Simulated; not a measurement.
Input, command and steps of a relaxation.

```yaml
crystal:
  lattice:
    - [5.5794161295, 0.0, 0.0]
    - [0.0, 3.39399216, 0.0]
    - [-0.0067501297, 0.0, 6.0236168102]
  atoms:
    - { symbol: Fe, position: [0.4913637, 0.25, 0.81187723], spin: 1.17 }
    - { symbol: Fe, position: [0.5086363, 0.75, 0.18812277], spin: 1.17 }
    - { symbol: Fe, position: [0.99232788, 0.25, 0.6881457], spin: 1.17 }
    - { symbol: Fe, position: [0.00767212, 0.75, 0.3118543], spin: 1.17 }
    - { symbol: As, position: [0.30628708, 0.25, 0.41969232] }
    - { symbol: As, position: [0.69371292, 0.75, 0.58030768] }
    - { symbol: As, position: [0.80631846, 0.25, 0.07975854] }
    - { symbol: As, position: [0.19368154, 0.75, 0.92024146] }
basis:
  ecutwfc: 420
kpoints:
  mp_grid: { grid: [4, 6, 4] }
hamiltonian:
  xc: pbe
scf:
  occupations: { method: gaussian, width: 0.1 }
  lower_state_search: "off"
output:
  forces: true
  stress: true
  eigenvalues: true
  populations: true
magnetization:
  spin_polarized: true
relax:
  adjacent_minimum: "off"
  f_tol: 0.04
  max_steps: 70
  cell: { stress_tol: 0.4 }
```

```bash
dft run input.yaml --threads 4 --pin off --max-ram 10240MiB --backend cpu --events-out ev --progress --plain --runs-dir out
```

Theory: DFT PBE, scalar-relativistic, plane waves, PAW.

Of 6 frames 6 are shown, positions in Å and forces in eV/Å; the SCF threshold varies from step to step. Steps run on the plane waves of an earlier cell, with a Pulay correction in the pressure. The basis is chosen afresh for the last frame, the zero of the energies, and at times for earlier ones too; energy and pressure step there, also at an unchanged geometry.

```xyz
8
Lattice="5.5794 0.0000 0.0000 0.0000 3.3940 0.0000 -0.0067 0.0000 6.0236" Properties=species:S:1:pos:R:3:forces:R:3 pbc="T T T" step=1 free_energy_over_end_meV_per_atom=38.13 pressure_GPa=-8.03
Fe    2.7360    0.8485    4.8904    0.2926    0.0000   -0.2886
Fe    2.8366    2.5455    1.1332   -0.2926    0.0000    0.2886
Fe    5.5320    0.8485    4.1451    0.2403    0.0000    0.2828
Fe    0.0407    2.5455    1.8785   -0.2403    0.0000   -0.2828
As    1.7061    0.8485    2.5281   -0.2620    0.0000    0.1037
As    3.8666    2.5455    3.4956    0.2620    0.0000   -0.1037
As    4.4982    0.8485    0.4804   -0.2612    0.0000   -0.0841
As    1.0744    2.5455    5.5432    0.2612    0.0000    0.0841
8
Lattice="5.5310 0.0000 0.0027 0.0000 3.3194 0.0000 -0.0037 0.0000 5.9630" Properties=species:S:1:pos:R:3:forces:R:3 pbc="T T T" step=2 free_energy_over_end_meV_per_atom=8.56 pressure_GPa=-3.57
Fe    2.7355    0.8299    4.8134    0.1952    0.0000   -0.2156
Fe    2.7917    2.4896    1.1523   -0.1952    0.0000    0.2156
Fe    5.5013    0.8299    4.1355    0.1928    0.0000    0.2087
Fe    0.0259    2.4896    1.8302   -0.1928    0.0000   -0.2087
As    1.6708    0.8299    2.5217   -0.0182    0.0000    0.0512
As    3.8565    2.4896    3.4440    0.0182    0.0000   -0.0512
As    4.4373    0.8299    0.4639   -0.0133    0.0000   -0.0638
As    1.0900    2.4896    5.5018    0.0133    0.0000    0.0638
8
Lattice="5.3883 0.0000 0.0036 0.0000 3.2602 0.0000 -0.0027 0.0000 5.9874" Properties=species:S:1:pos:R:3:forces:R:3 pbc="T T T" step=3 free_energy_over_end_meV_per_atom=1.97 pressure_GPa=2.91
Fe    2.6929    0.8150    4.7938   -0.0156    0.0000   -0.0243
Fe    2.6927    2.4451    1.1971    0.0156    0.0000    0.0243
Fe    5.3877    0.8150    4.1924   -0.0184    0.0000    0.0304
Fe   -0.0022    2.4451    1.7986    0.0184    0.0000   -0.0304
As    1.6230    0.8150    2.5544    0.0132    0.0000   -0.0684
As    3.7626    2.4451    3.4366   -0.0132    0.0000    0.0684
As    4.3184    0.8150    0.4416    0.0068    0.0000    0.0874
As    1.0672    2.4451    5.5493   -0.0068    0.0000   -0.0874
8
Lattice="5.4365 0.0000 0.0032 0.0000 3.2878 0.0000 -0.0031 0.0000 5.9969" Properties=species:S:1:pos:R:3:forces:R:3 pbc="T T T" step=4 free_energy_over_end_meV_per_atom=-0.11 pressure_GPa=-0.22
Fe    2.7171    0.8220    4.8008    0.0148    0.0000   -0.0031
Fe    2.7163    2.4659    1.1993   -0.0148    0.0000    0.0031
Fe    5.4350    0.8220    4.1994    0.0235    0.0000    0.0020
Fe   -0.0016    2.4659    1.8007   -0.0235    0.0000   -0.0020
As    1.6297    0.8220    2.5506    0.0581    0.0000   -0.0225
As    3.8037    2.4659    3.4494   -0.0581    0.0000    0.0225
As    4.3489    0.8220    0.4519    0.0590    0.0000    0.0178
As    1.0844    2.4659    5.5482   -0.0590    0.0000   -0.0178
8
Lattice="5.4150 0.0000 0.0030 0.0000 3.2951 0.0000 -0.0033 0.0000 6.0030" Properties=species:S:1:pos:R:3:forces:R:3 pbc="T T T" step=5 free_energy_over_end_meV_per_atom=-0.27 pressure_GPa=0.00
Fe    2.7130    0.8238    4.8077   -0.0189    0.0000   -0.0049
Fe    2.6987    2.4713    1.1983    0.0189    0.0000    0.0049
Fe    5.4209    0.8238    4.2013   -0.0200    0.0000    0.0051
Fe   -0.0092    2.4713    1.8047    0.0200    0.0000   -0.0051
As    1.6285    0.8238    2.5461   -0.0103    0.0000    0.0182
As    3.7832    2.4713    3.4599    0.0103    0.0000   -0.0182
As    4.3371    0.8238    0.4586   -0.0103    0.0000   -0.0174
As    1.0746    2.4713    5.5474    0.0103    0.0000    0.0174
8
Lattice="5.4150 0.0000 0.0030 0.0000 3.2951 0.0000 -0.0033 0.0000 6.0030" Properties=species:S:1:pos:R:3:forces:R:3 pbc="T T T" step=6 free_energy_over_end_meV_per_atom=0.00 pressure_GPa=0.01
Fe    2.7130    0.8238    4.8077   -0.0190    0.0000   -0.0050
Fe    2.6987    2.4713    1.1983    0.0190    0.0000    0.0050
Fe    5.4209    0.8238    4.2013   -0.0200    0.0000    0.0052
Fe   -0.0092    2.4713    1.8047    0.0200    0.0000   -0.0052
As    1.6285    0.8238    2.5461   -0.0103    0.0000    0.0181
As    3.7832    2.4713    3.4599    0.0103    0.0000   -0.0181
As    4.3371    0.8238    0.4586   -0.0104    0.0000   -0.0174
As    1.0746    2.4713    5.5474    0.0104    0.0000    0.0174
```

The run took 110 s on 4 threads of Intel(R) Xeon(R) Platinum 8488C (Sapphire Rapids), on a shared host, peak memory 0.93 GiB.

The k mesh is coarse. Only parallel moments were tried here.